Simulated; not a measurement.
# TlF: the cost of one run

Program: an electronic-structure code. Level of theory: DFT r²SCAN, scalar-relativistic, plane waves, PAW. These are calculated values, not measurements.

2 further runs of the same task are left out: 1 that didn't finish, 1 set aside as unsound or not needed. Runs told in other sessions of the task aren't counted.

## (1) The starting structure

It takes space group P4/nmm (No. 129, tetragonal). The conventional cell has a = 3.696 Å, b = 3.696 Å, c = 6.308 Å, α = 90.00°, β = 90.00°, γ = 90.00°. Tl (site symmetry 4mm) is surrounded by 5 F at 2.42 to 2.72 Å. F (site symmetry 4mm) has 5 Tl at 2.42 to 2.72 Å in its first shell of neighbours.

Coordinates:

```cif
data_structure
_symmetry_space_group_name_H-M 'P 1'
_symmetry_Int_Tables_number 1
_cell_length_a 3.6959
_cell_length_b 3.6959
_cell_length_c 6.3079
_cell_angle_alpha 90.000
_cell_angle_beta 90.000
_cell_angle_gamma 90.000
_cell_volume 86.16
loop_
_atom_site_label
_atom_site_type_symbol
_atom_site_fract_x
_atom_site_fract_y
_atom_site_fract_z
_atom_site_occupancy
Tl1 Tl 0.50000 0.00000 0.25122 1
Tl2 Tl 0.00000 0.50000 0.74878 1
F1 F 0.50000 0.00000 0.86708 1
F2 F 0.00000 0.50000 0.13292 1
```

This cell comes from an earlier session at r²SCAN: 21.541 Å³/atom at 0.02 GPa, on a 6×6×4 mesh.

The changes: atom 4 (F) moved 0.05 Å along x; strain e6 = +0.03, atoms carried along; all atoms moved at random (σ = 0.06 Å), cell strained at random (1 %).

## (2) Atom 4 (F) moved 0.05 Å along x

File input.yaml:

```yaml
crystal:
  lattice:
    - [3.6958986063, 0.0, 0.0]
    - [0.0, 3.6958986063, 0.0]
    - [0.0, 0.0, 6.3079136945]
  atoms:
    - { symbol: Tl, position: [0.5, 0.0, 0.251220643] }
    - { symbol: Tl, position: [0.0, 0.5, 0.748779357] }
    - { symbol: F, position: [0.5, 0.0, 0.8670779651] }
    - { symbol: F, position: [0.0135285097, 0.5, 0.1329220349] }
basis:
  ecutwfc: 500
  ecutrho_ratio: 4
kpoints:
  mp_grid: { grid: [6, 6, 4] }
hamiltonian:
  xc: r2scan
scf:
  occupations: { method: gaussian, width: 0.05 }
output:
  forces: true
  stress: true
  eigenvalues: true
  write_density: true
  write_potential: true
  elf: true
  volumetric_format: npy
```

Run with:

```
> dft run input.yaml --threads 4 --pin off --max-ram 7168MiB --backend cpu --events-out ev --progress --plain --runs-dir out
```

Q: Estimate wall time and peak memory on 4 threads of Intel Xeon 6975P-C (Granite Rapids), shared host.

About 3.6 s, with a peak of 0.56 GiB.
